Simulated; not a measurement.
Crystal: SnAs.

```xyz
2
Lattice="0.0000 2.8405 2.8405 2.8405 0.0000 2.8405 2.8405 2.8405 0.0000" Properties=species:S:1:pos:R:3 pbc="T T T"
Sn    0.0000    0.0000    0.0000
As    2.8405    2.8405    2.8405
```

| Quantity | Value |
| --- | --- |
| Program | unnamed code |
| Task | relaxation of cell and atoms |
| Functional | BLYP |
| Potentials or basis | built-in PAW |
| Cutoff | 420 eV (not typed: the program's choice for these potentials) |
| k mesh | 8 × 8 × 8 |
| Occupations | fermi-dirac, width 0.05 eV |
| Spin | no spin polarisation |

At the start: volume 22.92 Å³/atom.

Problem. Where does the relaxation end?

Solution. It ends after 6 steps and the volume is 26.53 Å³/atom (+15.8 %); space group Fm-3m (No. 225, to 0.05 Å).

Step by step:
| step | energy change (eV) | largest force (eV/Å) | volume (Å³) |
| --- | --- | --- | --- |
| 1 | 0.0000 | 0.0000 | 45.84 |
| 2 | -0.1986 | 0.0000 | 52.87 |
| 3 | -0.1987 | 0.0000 | 53.00 |
| 4 | -0.2005 | 0.0000 | 53.00 |
| 5 | -0.2005 | 0.0000 | 53.06 |
| 6 | -0.2005 | 0.0000 | 53.06 |

Final structure:
```cif
data_structure
_symmetry_space_group_name_H-M 'P 1'
_symmetry_Int_Tables_number 1
_cell_length_a 4.2179
_cell_length_b 4.2179
_cell_length_c 4.2179
_cell_angle_alpha 60.000
_cell_angle_beta 60.000
_cell_angle_gamma 60.000
_cell_volume 53.06
loop_
_atom_site_label
_atom_site_type_symbol
_atom_site_fract_x
_atom_site_fract_y
_atom_site_fract_z
_atom_site_occupancy
Sn1 Sn 0.00000 0.00000 0.00000 1
As1 As 0.50000 0.50000 0.50000 1
```

Caveat: the volume moved by over 15 %; the plane-wave basis is chosen anew once the cell has moved, so the energies of steps on either side of that aren't comparable; the volume moved by +16 % from the deposited cell, more than functionals usually miss; the PAW data sets come from PBE, with cores solved anew for the run's functional, which leaves a small shift of forces and pressure.

Cost: the BLYP cell relaxation behind this (2 atoms in its input) took 3.9 s on 2 threads of Arm Neoverse V2, with a peak memory of 0.34 GiB. The command was `dft run input.yaml --threads 2 --pin off --max-ram 5632MiB --backend cpu --events-out ev --progress --plain --runs-dir out`. The host was shared, so the time is rough. The program was a development build.
